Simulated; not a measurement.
MnAu: the change of pressure with volume scale

All results are calculated. Periodic Kohn-Sham DFT of a crystal at fixed atoms, scaled to volume_scale times the given cell; pressure positive in compression, energy less spherical unpolarised free atoms, largest_vzz the field gradient of largest size among the nuclei.

The cell before it is scaled or strained (space group P4/mmm, No. 123):
```
CELL_PARAMETERS angstrom
3.18870 0.00000 0.00000
0.00000 3.18870 0.00000
0.00000 0.00000 3.30990
ATOMIC_POSITIONS crystal
Mn 0.50000 0.50000 0.50000
Au 0.00000 0.00000 0.00000
```

Settings of every row: method frozen-core PAW; functional PBE; relativity scalar; k mesh 10x10x10; filling fermi-dirac; smearing width 0.03 eV; wave cutoff 420 eV; paw set soft_2.

Atom:
| element | start moment (bohr magneton) |
| --- | --- |
| Mn | 4 |
| Au | 0 |

Limits: field gradient without spin-orbit coupling on heavy atoms; no gap: field gradients move with the k mesh; no spin-orbit coupling on heavy atoms; the cell comes from a prototype or a list of computed structures and needn't be the stable phase; with one magnetic atom in the cell only parallel moments are possible.

| row | volume scale | V (Å³/atom) | pressure (GPa) | cell moment (bohr magneton) | largest V_zz (1e21 V/m^2) |
| --- | --- | --- | --- | --- | --- |
| 1 | 0.9405 | 15.826 | 6.194 | 4.033 | 0.107 |
| 2 | 0.97 | 16.322 | ? | ? | ? |
| 3 | 1 | 16.827 | -1.009 | 4.194 | -0.137 |
| 4 | 1.03 | 17.332 | -4.111 | 4.228 | -0.156 |
| 5 | 1.06 | 17.837 | -6.779 | 4.243 | -0.114 |

Question: what pressure should row 2 give?

Worked fit of pressure. Take u = (V_r/V)^(2/3) − 1 with V_r = 17.08 Å³ an atom, which is twice the finite (Eulerian) strain; such expansions in the strain, on which the Birch-Murnaghan equation of state is built, carry the rest volume and the bulk modulus. The shown rows have u = 0.05215, 0.01, -0.00972, -0.0285. Least squares give pressure = −2.6038 + 154.633 × u + 270.96 × u² GPa; a straight line predicts inner rows, each left out in turn, worse (root mean square 0.27 against 0.061 GPa). The rows lie off it by -0.003, 0.021, -0.030, 0.012 (root mean square 0.019 GPa). The pressure vanishes at u = 0.0164, or V = 16.67 Å³ an atom, and there the bulk modulus at fixed shape and fractions is B = −V dP/dV = (2/3)(1 + u) dP/du = 111 GPa. Letting shape and atoms relax would as a rule lower it, by much in layered, chain or molecular crystals. The withheld row has u = 0.03073, so the fit gives −2.6038 + 154.633 × (0.03073) + 270.96 × (0.03073)² = 2.404 GPa.

The calculation gave 2.387 GPa. The fit lies 0.017 GPa (0.13 % of the column's range) above it; its largest miss of a shown row is 0.030 GPa.

The other values of row 2: cell moment 4.123 bohr magneton; largest V_zz 0.171 1e21 V/m^2.

Run times: 5 timed runs behind this (inputs of 2 atoms) took 15 to 28 s of wall time each (median 17 s), on one thread of Arm Neoverse V2. Launch command: `dft run input.yaml --threads 1 --pin off --max-ram 3072MiB --backend cpu --events-out ev --progress --plain --runs-dir out`. The hosts were shared with other jobs. The program was a development build.
